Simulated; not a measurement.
# TaW (Cmmm): a series of runs

One crystal, TaW, is run at these levels: LDA; tasks: single point, equation of state.

All numbers are computed with an electronic-structure code; they aren't measurements. Logs are shortened: lines on timing, memory, paths and dates and some standing lists are left out, and cuts for length are marked.

## Step 1: The crystal as given

Symmetry: Cmmm, No. 65, orthorhombic system. Conventional cell: a = 3.228 Å, b = 4.614 Å, c = 4.521 Å, α = 90.00°, β = 90.00°, γ = 90.00°. Around W (site symmetry mmm) lie 4 Ta at 2.78 Å and 4 W at 2.82 Å. Ta (site symmetry mmm) has 4 W at 2.78 Å and 4 Ta at 2.82 Å as nearest neighbours.

The cell comes from a database or a generator and needn't be the stable form of this composition.

## Step 2: Single point, LDA, 15.83 Å³/atom (volume scaled by 0.94)

Input file input.yaml:

```yaml
crystal:
  lattice:
    - [1.5811781404, -2.2599301323, 0.0]
    - [1.5811781404, 2.2599301323, 0.0]
    - [0.0, 0.0, 4.4290990744]
  atoms:
    - { symbol: W, position: [0.5, 0.5, 0.5] }
    - { symbol: Ta, position: [0.0, 0.0, 0.0] }
hamiltonian:
  xc: lda
  pseudopotentials: { kind: paw }
kpoints:
  mp_grid: { grid: [10, 10, 6] }
scf:
  occupations: { method: fermi_dirac, width: 0.05 }
output:
  forces: true
  stress: true
  eigenvalues: true
```

Potentials or basis: built-in PAW.

Run with:

```
> dft run input.yaml --threads 2 --pin off --max-ram 5632MiB --backend cpu --events-out ev --progress --plain --runs-dir out
```

The log of the run:

```text
Warning: RAYON_NUM_THREADS=2 ignored (pool sized by the plan → 2); use --threads N
Engine: dft, x86_64-unknown-linux-gnu
Pseudopotentials: kind: paw
Pseudopotential: W, paw, valence charge 14, recommended cutoff 420 eV (normal), W.paw
Pseudopotential: Ta, paw, valence charge 13, recommended cutoff 420 eV (normal), Ta.paw
Functional definition: SPW92
  exchange = slater_x
  correlation = pw_c
Crystal: 2 atoms, lattice volume = 31.653 Å³
Basis set: ecut = 420 eV, 633 PW (Γ)
Bands: 18, of which v1, the nominal top of the filled ones, is band 14 counted from 1 (13 counted from 0)
Symmetry: 8 space group operations
Space group: Cmmm (ITA 65), of the structure as read, at distance tolerance 3.2e-5 Å
k-points: 124 of 600
Non-local potential: W, projectors of the file, l = 0: 3, l = 1: 2, l = 2: 2, l = 3: 1
Non-local potential: Ta, projectors of the file, l = 0: 3, l = 1: 2, l = 2: 2, l = 3: 1
PAW form: soft (Blöchl's): semilocal exchange-correlation on the pseudo side does not see the compensation charge
PAW frozen core: W, regenerated for the run's functional, and the local potential with it (the file was generated under x = pbe(κ = 0.804, μ = 0.2195149727645171), c = pbe(β = 0.06672455060314922))
PAW frozen core: Ta, regenerated for the run's functional, and the local potential with it (the file was generated under x = pbe(κ = 0.804, μ = 0.2195149727645171), c = pbe(β = 0.06672455060314922))
PAW one-centre angular grid: W, 590 points (default); XC on 64 Gauss nodes
PAW one-centre angular grid: Ta, 590 points (default); XC on 64 Gauss nodes
Initial density: superposition of atomic densities (neutral atoms: chi_scale 0, normalization atom), corrected by the library's trained network
Initial wavefunctions: pseudopotential atomic-orbital guess
Functional: x = slater, c = lda
SCF iter   1: F=—  HF=-19812.605571 eV  |F-HF|=—  |Δ(HF+E_count)|=         —  Δρ=7.16e-3  dr2=1.27e-2  ethr=1.77e-3  ⟨swp⟩=5.5  Hψ=10190  notcnv=0
preconditioner: auto → none  [metal: Δε(μ)=0.005 eV  Ē_g=5.940 eV  σ=0.050 eV  W_gap=0.03  n_scr=6 (ndim 8)  ℏωp=21.9 eV  f_vac=0.000  D(μ)=1.77/eV (n_scr^D=22)  sad-step TF]
SCF iter   2: F=—  HF=-19812.603478 eV  |F-HF|=—  |Δ(HF+E_count)|=   2.09e-3  Δρ=4.43e-3  dr2=5.23e-3  ethr=4.72e-5  ⟨swp⟩=1.5  Hψ=3362  notcnv=0
SCF iter   3: F=—  HF=-19812.601877 eV  |F-HF|=—  |Δ(HF+E_count)|=   1.60e-3  Δρ=2.91e-4  dr2=1.26e-5  ethr=1.94e-5  ⟨swp⟩=2.1  Hψ=2887  notcnv=0
SCF iter   4: F=—  HF=-19812.601866 eV  |F-HF|=—  |Δ(HF+E_count)|=   1.10e-5  Δρ=8.21e-5  dr2=4.01e-6  ethr=4.66e-8  ⟨swp⟩=2.0  Hψ=3886  notcnv=0
iter 5 did not close the SCF: its close was put off for the readings that it lacked (scf_convergence_deferred on its scf_iter line)
SCF iter   5: F=-19812.601865 eV  HF=-19812.601865 eV  |F-HF|=2.40e-8  |Δ(HF+E_count)|=   9.52e-7  Δρ=1.77e-5  dr2=5.76e-8  ethr=1.49e-8  ⟨swp⟩=2.1  Hψ=2937  notcnv=0
SCF iter   6: F=-19812.601865 eV  HF=-19812.601865 eV  |F-HF|=3.99e-9  |Δ(HF+E_count)|=   6.21e-9  Δρ=3.62e-6  dr2=5.13e-9  ethr=2.13e-10  ⟨swp⟩=3.0  Hψ=8017  notcnv=0
SCF 1 converged in 6 iterations: F = -19812.601865 eV  dr2 = 5.13e-9
SCF converged after 6 iterations
Free energy (F): -19812.601865 eV
Harris-Foulkes:  -19812.601865 eV  (|F-HF|=3.99e-9)
Internal energy: -19812.587656 eV  (E = F + TS)
E sigma→0 (E₀):  -19812.594761 eV
Entropy (-TS):   -0.014209 eV (-7.104 meV/atom)
Fermi energy:    21.382566 eV
--- Per-component energies (eV) ---
  E_band       = -154.795042
  E_kinetic    = 822.250249
  E_local      = -1089.137720  (includes V_loc(G=0)·N_el)
  E_nonlocal   = 28.822662
  E_hartree    = 389.144706
  E_xc         = -483.865774
  E_vxc        = -445.559235  (∫ρ·V_xc dr)
  E_paw        = -16459.563955  (= ΣΔE_a)
  E_vpaw       = -249.462653  (= ΣTr[D̂ρ^β])
  E_aug_tail   = 0.000083  (compensation charges beyond the density's cutoff)
  E_ewald      = -3020.779963
  E_core_change = 0.542056  (= ΣΔE_core)
  E_smearing   = -0.014209  (= −TS)
  E_closure    = 0.000000  (closes the sum)
  Σ components = -19812.601865   (vs F -19812.601865, Δ=0.00e0)
--- Forces (eV/Å), atoms counted from 1 ---
  atom   1  W      0.00000000     0.00000000     0.00000000
  atom   2  Ta     0.00000000     0.00000000     0.00000000
  max |Σ_I F_I| component: 3.94e-31 eV/Å
--- Stress (GPa, compression-positive) ---
        6.350645       0.000000       0.000000
        0.000000       5.255402       0.000000
        0.000000       0.000000       6.389993
  P = ⅓ Tr σ = 5.9987 GPa (59.987 kbar)
--- Band table (eV; the first three rows and the last of 124) ---
  k-point 0: bands = ["-51.8028", "-45.3593", "-16.2560", "-15.7317", "-15.5125", "-11.9008", "-11.4482", "-11.2136", "12.7640", "16.1187", "18.9068", "21.2036", "21.3874", "21.7259", "23.5277", "24.3349", "24.5556", "25.5937"]
  k-point 1: bands = ["-51.8026", "-45.3598", "-16.2272", "-15.7291", "-15.5124", "-11.9495", "-11.4542", "-11.2135", "13.1188", "16.1691", "19.0309", "21.3724", "21.5088", "21.5496", "22.5326", "24.2465", "24.5149", "25.4556"]
  k-point 2: bands = ["-51.8022", "-45.3609", "-16.1678", "-15.7238", "-15.5124", "-12.0484", "-11.4662", "-11.2133", "14.0745", "16.0871", "19.3605", "20.9485", "21.0020", "21.4572", "22.5386", "23.7066", "24.4363", "25.1377"]
  k-point 123: bands = ["-51.6913", "-45.1992", "-16.5736", "-16.1475", "-15.9455", "-12.6351", "-12.0373", "-11.8211", "17.3756", "17.9111", "18.5754", "18.9654", "21.5391", "22.2552", "22.5053", "23.3006", "27.5743", "29.6231"]
```

Wall time 1.6 s (2 threads of Intel Xeon Platinum 8375C at 2.90GHz (Ice Lake), shared host); peak memory 0.42 GiB.

What came out:

| Property | Result |
| --- | --- |
| Free energy | -19812.6019 eV |
| Pressure | 6.0 GPa |
| Band gap on the k mesh | none (metal or under the smearing width) |

Caveat: the PAW data sets come from PBE, with cores solved anew for the run's functional, which leaves a small shift of forces and pressure.

## Step 3: Single point, LDA, 16.16 Å³/atom (volume scaled by 0.96)

input.yaml, as its differences from that of step 2:

```diff
@@ -2,5 +2,5 @@
   lattice:
-    - [1.5811781404, -2.2599301323, 0.0]
-    - [1.5811781404, 2.2599301323, 0.0]
-    - [0.0, 0.0, 4.4290990744]
+    - [1.5923135646, -2.2758456576, 0.0]
+    - [1.5923135646, 2.2758456576, 0.0]
+    - [0.0, 0.0, 4.4602909406]
   atoms:
@@ -19 +19,5 @@
   eigenvalues: true
+  write_density: true
+  write_potential: true
+  elf: true
+  volumetric_format: npy
```

Potentials or basis: built-in PAW.

Run with:

```
> dft run input.yaml --threads 2 --pin off --max-ram 5632MiB --backend cpu --events-out ev --progress --plain --runs-dir out
```

Run time: 2.2 s. Hardware: 2 threads of Intel Xeon Platinum 8375C at 2.90GHz (Ice Lake), shared host; peak memory 0.42 GiB.

It converged, with:

```yaml
Free_energy: -19812.6142 eV
Pressure: 0.0 GPa
Band_gap_on_the_k_mesh: none (metal or under the smearing width)
```

Caveat: the PAW data sets come from PBE, with cores solved anew for the run's functional, which leaves a small shift of forces and pressure.

## Step 4: Single point, LDA, 16.50 Å³/atom (volume scaled by 0.98)

input.yaml, as its differences from that of step 3:

```diff
@@ -2,5 +2,5 @@
   lattice:
-    - [1.5923135646, -2.2758456576, 0.0]
-    - [1.5923135646, 2.2758456576, 0.0]
-    - [0.0, 0.0, 4.4602909406]
+    - [1.6032953845, -2.2915416408, 0.0]
+    - [1.6032953845, 2.2915416408, 0.0]
+    - [0.0, 0.0, 4.4910525399]
   atoms:
```

Run with:

```
> dft run input.yaml --threads 2 --pin off --max-ram 5632MiB --backend cpu --events-out ev --progress --plain --runs-dir out
```

Run time: 2.1 s. Hardware: 2 threads of Intel Xeon Platinum 8375C at 2.90GHz (Ice Lake), shared host; peak memory 0.43 GiB.

The run converged. Its results:

```
Free energy            : -19812.6025 eV
Pressure               : -5.5 GPa
Band gap on the k mesh : none (metal or under the smearing width)
```

Caveat: the PAW data sets come from PBE, with cores solved anew for the run's functional, which leaves a small shift of forces and pressure.

## Step 5: Single point, LDA, 16.84 Å³/atom

Input file input.yaml:

```yaml
crystal:
  lattice:
    - [1.61412879, -2.3070255, 0.0]
    - [1.61412879, 2.3070255, 0.0]
    - [0.0, 0.0, 4.52139841]
  atoms:
    - { symbol: W, position: [0.5, 0.5, 0.5] }
    - { symbol: Ta, position: [0.0, 0.0, 0.0] }
hamiltonian:
  xc: lda
  pseudopotentials: { kind: paw }
kpoints:
  mp_grid: { grid: [10, 10, 6] }
scf:
  occupations: { method: fermi_dirac, width: 0.05 }
output:
  forces: true
  stress: true
  eigenvalues: true
```

Run with:

```
> dft run input.yaml --threads 2 --pin off --max-ram 5632MiB --backend cpu --events-out ev --progress --plain --runs-dir out
```

Run time: 1.8 s. Hardware: 2 threads of Intel Xeon Platinum 8375C at 2.90GHz (Ice Lake), shared host; peak memory 0.41 GiB.

It converged, with:

| Item | Value |
| --- | --- |
| Free energy | -19812.5690 eV |
| Pressure | -10.4 GPa |
| Band gap on the k mesh | none (metal or under the smearing width) |

Caveat: the PAW data sets come from PBE, with cores solved anew for the run's functional, which leaves a small shift of forces and pressure.

## Step 6: Single point, LDA, 17.17 Å³/atom (volume scaled by 1.02)

input.yaml, as its differences from that of step 5:

```diff
@@ -2,5 +2,5 @@
   lattice:
-    - [1.61412879, -2.3070255, 0.0]
-    - [1.61412879, 2.3070255, 0.0]
-    - [0.0, 0.0, 4.52139841]
+    - [1.6248186962, -2.3223042598, 0.0]
+    - [1.6248186962, 2.3223042598, 0.0]
+    - [0.0, 0.0, 4.5513423185]
   atoms:
```

Potentials or basis: built-in PAW.

Run with:

```
> dft run input.yaml --threads 2 --pin off --max-ram 5632MiB --backend cpu --events-out ev --progress --plain --runs-dir out
```

Wall time 1.6 s (2 threads of Intel Xeon Platinum 8375C at 2.90GHz (Ice Lake), shared host); peak memory 0.41 GiB.

It converged, with:

* Free energy: -19812.5159 eV
* Pressure: -14.8 GPa
* Band gap on the k mesh: none (metal or under the smearing width)

Caveat: the PAW data sets come from PBE, with cores solved anew for the run's functional, which leaves a small shift of forces and pressure.

## Step 7: Single point, LDA, 17.51 Å³/atom (volume scaled by 1.04)

input.yaml, as its differences from that of step 6:

```diff
@@ -2,5 +2,5 @@
   lattice:
-    - [1.6248186962, -2.3223042598, 0.0]
-    - [1.6248186962, 2.3223042598, 0.0]
-    - [0.0, 0.0, 4.5513423185]
+    - [1.6353697626, -2.3373845802, 0.0]
+    - [1.6353697626, 2.3373845802, 0.0]
+    - [0.0, 0.0, 4.5808973175]
   atoms:
```

Run with:

```
> dft run input.yaml --threads 2 --pin off --max-ram 5632MiB --backend cpu --events-out ev --progress --plain --runs-dir out
```

It took 1.6 s on 2 threads of Intel Xeon Platinum 8375C at 2.90GHz (Ice Lake), shared host; peak memory 0.43 GiB.

Results (log left out):

```
Free energy            : -19812.4452 eV
Pressure               : -18.8 GPa
Band gap on the k mesh : none (metal or under the smearing width)
```

Caveat: the PAW data sets come from PBE, with cores solved anew for the run's functional, which leaves a small shift of forces and pressure.

## Step 8: Single point, LDA, 17.85 Å³/atom (volume scaled by 1.06)

input.yaml, as its differences from that of step 7:

```diff
@@ -2,5 +2,5 @@
   lattice:
-    - [1.6353697626, -2.3373845802, 0.0]
-    - [1.6353697626, 2.3373845802, 0.0]
-    - [0.0, 0.0, 4.5808973175]
+    - [1.6457864113, -2.3522727815, 0.0]
+    - [1.6457864113, 2.3522727815, 0.0]
+    - [0.0, 0.0, 4.6100757941]
   atoms:
```

Run with:

```
> dft run input.yaml --threads 2 --pin off --max-ram 5632MiB --backend cpu --events-out ev --progress --plain --runs-dir out
```

Wall time 2.1 s (2 threads of Intel Xeon Platinum 8375C at 2.90GHz (Ice Lake), shared host); peak memory 0.43 GiB.

Results (log left out):

| Property | Result |
| --- | --- |
| Free energy | -19812.3585 eV |
| Pressure | -22.4 GPa |
| Band gap on the k mesh | none (metal or under the smearing width) |

Caveat: the PAW data sets come from PBE, with cores solved anew for the run's functional, which leaves a small shift of forces and pressure.

## Step 9: Equation of state, LDA

Potentials or basis: built-in PAW.

This step only gathers the single runs of the series.

What came out:

- Equilibrium volume: 16.16 Å³/atom
- Bulk modulus at fixed shape and positions: 276 GPa
- Pressure derivative of the bulk modulus: 4.0

Energy against volume, from the lowest point:
| volume (Å³/atom) | energy (meV/atom) |
| --- | --- |
| 15.827 | 6.18 |
| 16.163 | 0.00 |
| 16.500 | 5.86 |
| 16.837 | 22.60 |
| 17.174 | 49.16 |
| 17.510 | 84.54 |
| 17.847 | 127.84 |

Caveat: the cell was scaled at fixed shape and fractional positions, which overstates the stiffness of a crystal with free parameters, most of all of layers and chains. The run has no spin-orbit coupling, so splittings on Ta, W are missing.

## Step 10: The reference run

An earlier run on the cell as given: functional PBEsol; potentials or basis built-in PAW; cutoff 420 eV (not typed: the program's choice for these potentials); k mesh 10 × 10 × 6; occupations fermi-dirac, width 0.05 eV; no spin polarisation.

* Pressure: -5.0 GPa
* Band gap on the k mesh: none (metal or under the smearing width)
